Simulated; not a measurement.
**MgPd: element swaps in one structure**

One table from this session's results is given with a row withheld; the runs are named, their logs left out.

Computed with an electronic-structure code (DFT PBE, scalar-relativistic, plane waves, PAW, unless a step's input says otherwise).

## The system as given

It takes space group Pm-3m (No. 221, cubic). Conventional cell: a = 3.186 Å, b = 3.186 Å, c = 3.186 Å, α = 90.00°, β = 90.00°, γ = 90.00°. Mg (site symmetry m-3m) is surrounded by 8 Pd at 2.76 Å. Pd (site symmetry m-3m) has 8 Mg at 2.76 Å as nearest neighbours.

Coordinates:

```
CELL_PARAMETERS angstrom
3.18614 0.00000 0.00000
0.00000 3.18614 0.00000
0.00000 0.00000 3.18614
ATOMIC_POSITIONS crystal
Mg 0.00000 0.00000 0.00000
Pd 0.50000 0.50000 0.50000
```

It goes back to an entry of the Materials Project, which need not be the stable form.

It is the result of an earlier relaxation at this level (volume 16.17 Å³/atom; gap on the mesh: none (metal)).

The first run:

The input, input.yaml:

```yaml
crystal:
  lattice:
    - [3.0385185521, 0.0, 0.0]
    - [0.0, 3.0385185521, 0.0]
    - [0.0, 0.0, 3.0385185521]
  atoms:
    - { symbol: Zn, position: [0.0, 0.0, 0.0] }
    - { symbol: Pd, position: [0.5, 0.5, 0.5] }
basis:
  ecutwfc: 420
kpoints:
  mp_grid: { grid: [6, 6, 6] }
hamiltonian:
  xc: pbe
scf:
  occupations: { method: gaussian, width: 0.1 }
output:
  forces: true
  stress: true
  eigenvalues: true
```

Steps of the session up to this table: Quick check of gap, pressure and forces (ZnPd); The relaxation (ZnPd); Probe: one point at the start (MnPd); The relaxation (MnPd); Probe: one point at the start (BePd); The relaxation (BePd).

One table of the session follows, with a row left open; its other results are not shown here.

Lengths are those of the vectors of the cell that was run:

| swap | volume (Å³/atom) | a (Å) | b (Å) | c (Å) | ΔH_f (eV/atom) |
| --- | --- | --- | --- | --- | --- |
| none | 16.17 | 3.186 | 3.186 | 3.186 | -0.723 |
| Mg → Zn | 14.45 | 3.069 | 3.069 | 3.069 | -0.550 |
| Mg → Mn | 15.23 | 3.123 | 3.123 | 3.123 | -0.154 |
| Mg → Be | ? | ? | ? | ? | ? |

Q: Estimate the row for Mg → Be from the others.

The run gave: volume (Å³/atom): 11.32; a (Å): 2.829; b (Å): 2.829; c (Å): 2.829; ΔH_f (eV/atom): -0.577. In the column «volume (Å³/atom)» it is the lowest.

Lengths are those of the computed cell. Formation energies count from the elements' standard states in the same functional (gases as molecules), at zero temperature and without zero-point motion.

Wall-clock times with 2 atoms in the input: PBE single point (3 runs), 0.64 to 2.2 s each; PBE cell relaxation (4 runs), 9.2 to 41 s each. They ran on one thread of Arm Neoverse V1 (where recorded). This isn't a like-for-like benchmark. Some hosts were shared, so the times are rough. The program was a development build.
